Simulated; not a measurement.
**A vibration from a frozen displacement in CsCl**

These are results of DFT r2SCAN, scalar-relativistic, plane waves, PAW, not measurements. Cutoff 500 eV, Γ-centred 6×6×6 k-points, Gaussian smearing of 0.05 eV. Spin–orbit coupling is left out, which matters for the heavy elements here. No spin polarisation. Energies are free energies at this smearing, counted from the undisturbed cell; pressure is positive in compression.

Zero of the scan (as given, not relaxed at this level; it stands at 0.2 GPa):

```
Cs Cl
1.0
     4.12300    0.00000    0.00000
     0.00000    4.12300    0.00000
     0.00000    0.00000    4.12300
Cs Cl
1 1
Direct
  0.00000 0.00000 0.00000
  0.50000 0.50000 0.50000
```

Every Cl atom is moved by x along the Cartesian unit vector (0.577, 0.577, 0.577); the cell and all other atoms stay fixed. The cell's volume is 70.09 Å³; the moved atoms weigh 35.450 u together and the others 132.905 u. Some rows repeat others by symmetry and weren't run.

```
  x (Å)  ΔE (meV/cell) total force on the moved atoms along the move (eV/Å) pressure (GPa)
-0.5000         160.26                                                0.7961          1.8655
-0.4375         115.85                                                0.6301          1.4536
-0.3750          80.89                                                0.4929          1.1121
-0.3125          53.75                                                0.3788          0.8342
-0.2500          33.16                                                0.2827          0.6141
-0.1875          18.12                                                0.2006          0.4475
-0.1250           7.89                                                0.1283          0.3309
-0.0625           1.95                                                0.0625          0.2619
 0.0000           0.00                                                0.0000          0.2390
 0.0625           1.95                                               -0.0625          0.2619
 0.1250           7.89                                               -0.1283          0.3309
 0.1875          18.12                                               -0.2006          0.4475
 0.2500          33.16                                               -0.2827          0.6141
 0.3125          53.75                                               -0.3788          0.8342
 0.3750          80.89                                               -0.4929          1.1121
 0.4375         115.85                                               -0.6301          1.4536
 0.5000         160.26                                               -0.7961          1.8655
```

Problem. What frequency belongs to this motion?

Solution. The force constant is k = −dF/dx = 1.000 eV/Å², from the parabola through x = -0.0625, 0 and 0.0625. In every cell the moved atoms swing against the rest, so the mass is μ = m₁m₂/(m₁ + m₂) = 27.985 u, and ν̃ = 521.5 cm⁻¹ × √(|k|/μ) = 99 cm⁻¹. To first order in x, and within 1 %, the force on every atom lies along the move and, within each of the two groups, in proportion to the atom's mass, so this is itself a mode at the zone centre of this cell, taken without macroscopic field (the transverse frequency in a polar insulator).

Problem. How far does the harmonic law reach?

Solution. At x = -0.500 Å, kx²/2 = 125.05 meV against the computed 160.26 meV (+28.1 %): the well stiffens in this direction at large amplitude.

Problem. The pressure changes with x². What does that say about the frequency under compression?

Solution. With E = k(V)x²/2, k ∝ V^(−2γ) and x scaling with the cell as V^(1/3), P − P0 = −∂E/∂V = (2γ − 2/3) ΔE/V. At x = 0.1250 Å, V(P − P0) = 70.09 × 0.09191 / 160.2 eV = 40.21 meV and ΔE = 7.89 meV, so γ = 1/3 + V(P − P0)/(2ΔE) = 2.88. This is the Grüneisen parameter of the motion under uniform scaling of the cell: shrinking the cell evenly by 1 % in volume raises the frequency by about 2.88 %.

Time and hardware: 7 of the runs behind this (r2SCAN single point; inputs of 2 atoms) needed 4 to 7.8 s of wall time each (median 7.8 s), on one thread of Arm Neoverse V1. Launch command: `dft run input.yaml --threads 1 --pin off --max-ram 2560MiB --backend cpu --events-out ev --progress --plain --runs-dir out`. The hosts were shared, and the program was a development build.
